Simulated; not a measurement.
## Na2S: what symmetry allows forces and stress to be

```xyz
3
Lattice="0.0000 3.2391 3.2391 3.2391 0.0000 3.2391 3.3696 3.3696 -0.1305" Properties=species:S:1:pos:R:3 pbc="T T T"
Na    1.6075    1.6075    1.6316
Na    5.0012    5.0012    4.7161
S     0.0000    0.0000    0.0000
```

The calculation used DFT PBE, scalar-relativistic, plane waves, PAW.

Cutoff 420 eV; k points 6×6×6 on the computed 3-atom cell (Γ-centred); Gaussian smearing, width 0.02 eV; no spin polarisation.

This distorted cell has space group R-3m, with 12 operations.

Task: Without a calculation: in which directions can each atom feel a force?

Result: A force must be left unchanged by every operation that keeps its atom in place, so it lies in the space that those operations leave fixed. Atoms that the group maps onto each other feel forces of one size.
```json
{"atom": "Na1", "site symmetry": "3m", "operations at the site": "6", "equivalent to atom": "1", "allowed force (Cartesian)": "along (0.58, 0.58, -0.58)"}
{"atom": "Na2", "site symmetry": "3m", "operations at the site": "6", "equivalent to atom": "1", "allowed force (Cartesian)": "along (0.58, 0.58, -0.58)"}
{"atom": "S3", "site symmetry": "-3m", "operations at the site": "12", "equivalent to atom": "3", "allowed force (Cartesian)": "none"}
```

That leaves 1 independent force component of 9. A relaxation in this cell that keeps the symmetry moves the atoms in these directions alone.

Task: And the stress tensor?

Result: It must be invariant under the point group, which leaves 2 independent components: xx = yy, xx = zz, yy = zz, yz = xz. Further linear relations between components hold in this frame.

Task: Do the computed values obey this?

Result: Yes. Forces (eV/Å):
```
Na1  0.132  0.132 -0.132
Na2 -0.132 -0.132  0.132
S3   0.000  0.000  0.000
```

Stress (GPa, compression positive, xx yy zz yz xz xy): -0.09 -0.09 -0.09 0.73 0.73 -0.73. The program imposes the same operations on density, forces and stress, so this confirms the analysis and is no independent test of the calculation.

The PBE single point behind this (3 atoms in its input) took 3.6 s of wall time on one thread (processor not recorded). Command: `dft run input.yaml --threads 1 --pin off --max-ram 1331MiB --backend cpu --events-out ev --progress --plain --runs-dir out`. The program was a development build.
